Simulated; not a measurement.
## ¹⁷O NMR of the central transition in SiO2

Cell: a Materials Project structure (computed, not necessarily an observed phase), atoms as given.

Space group Ima2 (No. 46); a = 9.8787, b = 8.5164, c = 5.1014 Å.

| site | Wyckoff | site symmetry | x | y | z |
| --- | --- | --- | --- | --- | --- |
| Si | 8c | 1 | 0.5930 | 0.8506 | 0.0003 |
| O5 | 8c | 1 | 0.5610 | 0.7128 | 0.2090 |
| O6 | 4a | ..2 | 0.0000 | 0.0000 | 0.0623 |
| O9 | 4b | m.. | 0.7500 | 0.5980 | 0.5244 |

One atom of each set is listed; the run and its k-mesh use a cell of 12 atoms with edges of 7.00, 7.00, 7.00 Å.

Level of theory: DFT, r2SCAN, plane waves and PAW, scalar-relativistic, 500 eV cutoff, Γ-centred 5×5×5 k-points, Fermi–Dirac smearing 0.02 eV.

¹⁷O has I = 5/2 and Q = -25.58 mb (Pyykkö 2018); at 9.4 T its Larmor frequency is ν₀ = 54.3 MHz. Only the quadrupole interaction is simulated: positions count from each site's isotropic chemical shift, and shift anisotropy, dipolar and J coupling are left out.

(1) Give C_Q, η, the quadrupolar product P_Q = |C_Q|(1 + η²/3)^½, the second-order isotropic shift and the breadth of the pattern (static powder) for each O site.

## Answers

(1) 

```json
{"site": "O5", "first shell": "2 Si at 1.61–1.62 Å, angle 144°", "C_Q (MHz)": "-5.63", "η": "0.19", "P_Q (MHz)": "5.67", "δ_QIS (ppm)": "-65.5", "breadth (kHz)": "21.4"}
{"site": "O6", "first shell": "2 Si at 1.60 Å, angle 157°", "C_Q (MHz)": "-6.08", "η": "0.09", "P_Q (MHz)": "6.09", "δ_QIS (ppm)": "-75.4", "breadth (kHz)": "22.9"}
{"site": "O9", "first shell": "2 Si at 1.62 Å, angle 147°", "C_Q (MHz)": "-5.67", "η": "0.16", "P_Q (MHz)": "5.69", "δ_QIS (ppm)": "-66.0", "breadth (kHz)": "21.1"}
```

δ_QIS = −(ν_Q²/30ν₀²)[I(I+1) − 3/4](1 + η²/3) × 10⁶ ppm with ν_Q = 3|C_Q|/[2I(2I−1)]; it falls as 1/B₀² in ppm, and the breadth as 1/B₀ in kHz.

At O5 and O9 V_zz runs parallel to the line that joins its two neighbours (within 1°) in each case. At O6 V_zz points along the line of its two bonds (within 1°).

Hardware: 1 thread of Arm Neoverse V1 (aarch64; 8 cores open to the job, memory cap 2.5 GiB, no GPU), a shared host with a load of 0.5 a core. Wall time 77 s, CPU time 77 s, peak memory 1.1 GiB.
